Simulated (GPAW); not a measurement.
# GaP: relaxation of the atoms with PBE

**Experimental background.**

“Stacking defects in GaP nanowires: Electronic structure and optical properties”, 2018, arxiv:1810.01194 quotes, for a bulk crystal of GaP at 10 K: band gap 2.34 eV (indirect).

Crystal: GaP.

```
Ga P
1.0
     0.00000    2.72525    2.72525
     2.72525    0.00000    2.72525
     2.72525    2.72525    0.00000
Ga P
1 1
Cartesian
  0.0000 0.0000 0.0000
  4.0879 4.0879 4.0879
```

| Item | Value |
| --- | --- |
| Program | GPAW 26.7.0 |
| Task | relaxation of the atoms |
| Functional | PBE |
| Potentials or basis | GPAW PAW data sets (gpaw-data 1.2.1) |
| Cutoff | 600 eV |
| Basis | pw |
| k mesh | 8 × 8 × 8 |
| Occupations | fermi-dirac, width 0.05 eV |
| Spin | no spin polarisation |
| Maxiter | 150 |
| Optimizer | BFGS |
| Fmax | 0.02 eV/Å |
| Max steps | 60 |
| Convergence | density=1e-05 forces=0.0001 |

```json
{"Band gap on the k mesh": "1.67 eV, indirect (least direct gap 1.89 eV)"}
```

Final structure:
```
Ga P
1.0
     0.00000    2.72525    2.72525
     2.72525    0.00000    2.72525
     2.72525    2.72525    0.00000
Ga P
1 1
Direct
  0.00000 0.00000 0.00000
  0.75000 0.75000 0.75000
```

Levels at points of the mesh, in eV from the valence-band top:
```csv
k point,band 1,band 2,band 3,band 4,band 5,band 6,band 7
"(0.00, 0.00, 0.00)",-12.46,0.00,0.00,0.00,1.89,3.93,3.93
"(0.50, 0.50, 0.00)",-9.66,-6.72,-2.66,-2.66,1.67,1.85,10.64
"(0.50, 0.50, 0.50)",-10.54,-6.60,-1.11,-1.11,1.73,4.75,4.75
```

It took 11 s on 1 thread of Arm Neoverse V1, on a shared host, peak memory 0.15 GiB.

Measured gap of GaP: 2.34 eV (indirect; 10 K; quoted in “Stacking defects in GaP nanowires: Electronic structure and optical properties”, 2018, arxiv:1810.01194). This calculation gives 1.67 eV (-0.67 eV). Spin-orbit coupling on Ga is left out. The value is that of PBE on a finite k mesh, which can miss the band edges, without temperature or zero-point motion. Semilocal functionals fall short of measured gaps as a rule.

Caveat: the density grid can change from cell to cell, which puts small steps into energies and stress; the relaxation stopped at its first step, so nothing moved; the real-space grid changes only in steps as the cell moves.
